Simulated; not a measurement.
Level of theory: DFT PBE, scalar-relativistic, plane waves, PAW. All cells share a 420 eV cutoff and Γ-centred k meshes spaced at most about 0.3 Å⁻¹ (about 0.25 or finer for metals, 2π included). No spin polarisation in the final relaxations.

Temperature and zero-point effects are left out.

Compare these two cells of ZrSe3, each relaxed at this level.

A.

```xyz
4
Lattice="0.0000 3.4276 3.4276 3.4276 0.0000 3.4276 3.4276 3.4276 0.0000" Properties=species:S:1:pos:R:3 pbc="T T T"
Zr    3.4276    3.4276    3.4276
Se    5.1415    5.1415    5.1415
Se    1.7138    1.7138    1.7138
Se    0.0000    0.0000    0.0000
```

B.

```xyz
4
Lattice="6.3590 0.0000 0.0000 -3.1795 5.5071 0.0000 0.0000 0.0000 3.6942" Properties=species:S:1:pos:R:3 pbc="T T T"
Zr    3.1795    1.8357    0.0000
Se    1.4992    2.8058    1.8471
Se    0.0000    5.4025    1.8471
Se   -1.4992    2.8058    1.8471
```

**Question.** Which would you expect to be lower, and how large is the difference?

**Answer.** B is lower, by 0.36 eV/atom. A has the BiF3 (D0_3) type, space group Fm-3m (No. 225), 20.1 Å³/atom and no gap on its mesh; B has space group P-6m2 (No. 187), 32.3 Å³/atom and no gap. Counting Se atoms around Zr (those within 1.25 times the shortest such distance or 1.15 times the sum of covalent radii; a plus sign parts nearer from farther groups), A has Zr 8+6 and B has Zr 6. The lower one is the more open, so pressure narrows the difference. In A, Zr has 8 Se at 2.97 Å and 6 Se at 3.43 Å; Se on a site of symmetry -43m is surrounded by 4 Zr at 2.97 Å, 4 Se at 2.97 Å and 6 Se at 3.43 Å; around Se on a site of symmetry m-3m lie 8 Se at 2.97 Å and 6 Zr at 3.43 Å. In B, around Zr lie 6 Se at 2.68 Å; Se has 2 Zr at 2.68 Å and 2 Se at 3.00 Å. Both come from invented guesses. A third cell relaxed alike, in P2_1/m (a cell as deposited in COD), lies 0.40 eV/atom below the lower of the two.

Cells relaxed within their symmetry can be saddle points.

The preference for B probably reflects its better separation of cation and anion. Its Zr atoms sit in trigonal prisms of Se with contacts of 2.68 Å, whereas A stretches the shortest Zr–Se distance to 2.97 Å and packs Se against Se equally closely, an arrangement better suited to an intermetallic than to a polar chalcogenide.

Neither cell solves the electron-counting problem. Zr can supply four valence electrons, too few to turn three separate Se atoms into selenide ions, and the Se–Se contacts of about 3 Å in both are far too long for normal single bonds. Holes therefore probably remain in the Se p band, consistent with the missing gaps. Known monoclinic ZrSe3 avoids this by forming Se–Se pairs, giving Zr⁴⁺, Se²⁻ and Se₂²⁻, which probably accounts for much of the further 0.40 eV/atom gained by the P2_1/m cell. The metallic character of A and B thus belongs to their unpaired Se arrangements and should not be carried over to the real compound, a semiconductor.

Cost: 3 of the runs behind this (PBE cell relaxation; inputs of 4 to 8 atoms) took 47 s to 3.9 min of wall time each, on one thread of AMD EPYC 7R43 (Zen 3). Launch command: `dft run input.yaml --threads 1 --pin off --max-ram 2560MiB --backend cpu --events-out ev --progress --plain --runs-dir out`. The hosts were shared with other jobs. The program was a development build.
